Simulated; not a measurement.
## CdF₂ + KF → KCdF₃

All three solids are relaxed on PAW files, and every method takes those cells: KCdF₃ in Pm-3m, a = 4.38 Å, b = 4.38 Å, c = 4.38 Å, α = 90.00°, β = 90.00°, γ = 90.00°, 6×6×6 k mesh, smearing 0.02 eV; CdF₂ in Fm-3m, a = 5.38 Å, b = 5.38 Å, c = 5.38 Å, α = 90.00°, β = 90.00°, γ = 90.00°, 9×9×9 k mesh, smearing 0.02 eV; KF in Pm-3m, a = 3.18 Å, b = 3.18 Å, c = 3.18 Å, α = 90.00°, β = 90.00°, γ = 90.00°, 9×9×9 k mesh, smearing 0.02 eV.

The product's cell, then the reactants':

```
K Cd F
1.0
     4.38460    0.00000    0.00000
     0.00000    4.38460    0.00000
     0.00000    0.00000    4.38460
K Cd F
1 1 3
Direct
  0.00000 0.00000 0.00000
  0.50000 0.50000 0.50000
  0.00000 0.50000 0.50000
  0.50000 0.00000 0.50000
  0.50000 0.50000 0.00000
```

```yaml
crystal:
  lattice:
    - [0.00000, 2.69212, 2.69212]
    - [2.69212, 0.00000, 2.69212]
    - [2.69212, 2.69212, 0.00000]
  atoms:
    - { symbol: Cd, position: [0.00000, 0.00000, 0.00000] }
    - { symbol: F, position: [0.25000, 0.25000, 0.25000] }
    - { symbol: F, position: [0.75000, 0.75000, 0.75000] }
```

```
CELL_PARAMETERS angstrom
3.17647 0.00000 0.00000
0.00000 3.17647 0.00000
0.00000 0.00000 3.17647
ATOMIC_POSITIONS crystal
K 0.00000 0.00000 0.00000
F 0.50000 0.50000 0.50000
```

All numbers are PBEsol results (scalar-relativistic) from the program, with no spin polarisation. Methods: LAPW: all electrons, basis error target 0.5 meV/atom; PAW: frozen-core files, cutoff 420 eV.

Energies are at zero smearing and zero temperature. The structures come from databases; a reactant may be hypothetical or may itself decompose, and needn't be the lowest polymorph.

The PAW files were made under PBE.

What is the reaction energy per atom of the product, by each method?

LAPW -46.0 meV/atom; PAW -46.5 meV/atom. The product is favoured against these reactants.

How does the volume change, and what would pressure do?

It changes by +18.6 %, so pressure favours the reactants.

Time and hardware: 6 timed runs behind this (inputs of 2 to 5 atoms) needed 2.2 to 12 s of wall time each (median 3.9 s), on 2 threads of Intel Xeon Platinum 8488C (Sapphire Rapids). Launch command: `dft run input.yaml --threads 2 --pin off --max-ram 5120MiB --backend cpu --events-out ev --progress --plain --runs-dir out`. The hosts were shared, so the times are rough. The program was a development build.
